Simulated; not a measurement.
LaRu₂: relaxation

Run with:

```bash
dft run input.yaml --threads 1 --pin off --max-ram 2560MiB --backend cpu --events-out ev --progress --plain --runs-dir out
```

input.yaml:

```yaml
crystal:
  lattice:
    - [0.0, 3.881109, 3.881109]
    - [3.881109, 0.0, 3.881109]
    - [3.881109, 3.881109, 0.0]
  atoms:
    - { symbol: Ru, position: [0.625, 0.625, 0.625] }
    - { symbol: Ru, position: [0.125, 0.625, 0.625] }
    - { symbol: Ru, position: [0.625, 0.625, 0.125] }
    - { symbol: Ru, position: [0.625, 0.125, 0.625] }
    - { symbol: La, position: [0.0, 0.0, 0.0] }
    - { symbol: La, position: [0.25, 0.25, 0.25] }
  symmetry: { tolerance: 0.0003 }
kpoints:
  mp_grid: { grid: [4, 4, 4], shift: [0, 0, 0] }
magnetization:
  spin_polarized: false
scf:
  occupations: { method: tetrahedron_uncorrected }
hamiltonian:
  pseudopotentials: { kind: paw }
  xc: pbe
basis:
  ecutwfc: 420
output:
  forces: true
  stress: true
  eigenvalues: true
relax:
  max_steps: 40
  cell: {}
```

Origin of the cell: a database entry, scaled a little.

Output (shortened):

```
SCF iter   1: F=—  HF=-36015.307388 eV  Δρ=1.16e-2  dr2=1.01e-1  defer=1
SCF iter   2: F=—  HF=-36015.297724 eV  Δρ=3.97e-3  dr2=2.10e-2  defer=30
SCF iter   3: F=—  HF=-36015.296339 eV  Δρ=2.32e-3  dr2=3.26e-3  defer=30
SCF iter   4: F=—  HF=-36015.295968 eV  Δρ=4.17e-4  dr2=1.80e-4  defer=30
SCF iter   5: F=—  HF=-36015.295929 eV  Δρ=9.80e-5  dr2=1.12e-5  defer=30
SCF iter   6: F=—  HF=-36015.295925 eV  Δρ=1.37e-5  dr2=3.13e-7  defer=30
SCF iter   7: F=-36015.295925 eV  HF=-36015.295925 eV  Δρ=4.62e-6  dr2=3.29e-8
relax step   1: F+E_penalty+E_count = -36015.295925 eV  Δ(F+E_penalty+E_count) = +0.000e0 eV  max|allowed force component| = 2.506e-18 eV/Å  Δτ_max = 0.0000 Å  P = -2.624 GPa  Ω = 116.922 Å³ […]
relax step   2: F+E_penalty+E_count = -36015.276352 eV  Δ(F+E_penalty+E_count) = +1.957e-2 eV  max|allowed force component| = 4.626e-18 eV/Å  Δτ_max = 0.0000 Å  P = +4.142 GPa  Ω = 111.531 Å³ […]
relax step   3: F+E_penalty+E_count = -36015.315158 eV  Δ(F+E_penalty+E_count) = -1.923e-2 eV  max|allowed force component| = 6.939e-18 eV/Å  Δτ_max = 0.0000 Å  P = -0.119 GPa  Ω = 114.771 Å³ […]
relax step   4: F+E_penalty+E_count = -36015.315221 eV  Δ(F+E_penalty+E_count) = -6.288e-5 eV  max|allowed force component| = 3.686e-18 eV/Å  Δτ_max = 0.0000 Å  P = -0.001 GPa  Ω = 114.675 Å³ […]
relax step   5: F+E_penalty+E_count = -36015.314835 eV  Δ(F+E_penalty+E_count) = +3.854e-4 eV  max|allowed force component| = 7.324e-18 eV/Å  Δτ_max = 0.0000 Å  P = +0.005 GPa  Ω = 114.675 Å³  stress off target by 5.23e-3 GPa […]
SCF 5 converged in 6 iterations: F = -36015.314835 eV  dr2 = 2.57e-12
basis re-selected at this cell: Δ(F+E_penalty+E_count) = +3.854e-4 eV, ΔP = +0.007 GPa vs the last step (what re-selecting the basis moved, of the pressure what is left beyond the Pulay corre […]
SCF converged after 6 iterations
Free energy (F): -36015.314835 eV
Harris-Foulkes:  -36015.314835 eV  (|F-HF|=7.28e-12)
Internal energy: -36015.303460 eV  (E = F + TS)
E sigma→0 (E₀):  -36015.314835 eV
Entropy (-TS):   -0.011375 eV (-1.896 meV/atom)
Fermi energy:    17.854042 eV
--- Per-component energies (eV) ---
  E_band       = -441.860146
  E_kinetic    = 2450.865425
  E_local      = -7514.372544  (includes V_loc(G=0)·N_el)
  E_nonlocal   = 1570.830069
  E_hartree    = 2661.952033
  E_xc         = -1041.782183
  E_vxc        = -1253.102487  (∫ρ·V_xc dr)
  E_paw        = -24679.971048  (= ΣΔE_a)
  E_vpaw       = -1019.984101  (= ΣTr[D̂ρ^β])
  E_aug_tail   = -0.000703  (compensation charges beyond the density's cutoff)
  E_ewald      = -9462.824510
  E_smearing   = -0.011375  (= −TS)
  Σ components = -36015.314835   (vs F -36015.314835, Δ=0.00e0)
--- Forces (eV/Å), atoms counted from 1 ---
  atom   1  Ru     0.000000    -0.000000    -0.000000
  atom   2  Ru     0.000000    -0.000000    -0.000000
  atom   3  Ru     0.000000    -0.000000     0.000000
  atom   4  Ru     0.000000    -0.000000     0.000000
  atom   5  La    -0.000000     0.000000    -0.000000
  atom   6  La     0.000000    -0.000000     0.000000
  max |Σ_I F_I| component: 4.63e-18 eV/Å
--- Stress (GPa, compression-positive) ---
        0.005232       0.000000       0.000000
        0.000000       0.005232      -0.000000
        0.000000      -0.000000       0.005232
  P = ⅓ Tr σ = 0.0052 GPa (0.052 kbar)
--- Relaxed structure (4 steps of the walk, 3 accepted, 1 SCFs on fresh bases) ---
  F+E_penalty+E_count = -36015.314835 eV   max|allowed force component| = 7.324e-18 eV/Å   (the final SCF, on the basis selected at the relaxed cell)
  cell:  # Å, volume = 114.6749 Å³
    - [0.0, 3.856080, 3.856080]
    - [3.856080, 0.0, 3.856080]
    - [3.856080, 3.856080, 0.0]
  atoms:
    - { symbol: Ru, position: [0.625, 0.625, 0.625] }
    - { symbol: Ru, position: [0.125, 0.625, 0.625] }
    - { symbol: Ru, position: [0.625, 0.625, 0.125] }
    - { symbol: Ru, position: [0.625, 0.125, 0.625] }
    - { symbol: La, position: [0.0, 0.0, 0.0] }
    - { symbol: La, position: [0.25, 0.25, 0.25] }
```

Caveats: forces and stress under tetrahedra may miss the slope of the energy; no moments, though an odd count or open d shells may carry them; no spin-orbit coupling, though heavy elements are present; the k mesh is coarse if the cell is a metal; the relaxation held the start's symmetry, so the end may be a saddle point.

It ran for 22 s of wall time on 1 CPU thread(s) of a shared host, from the program's own first density.
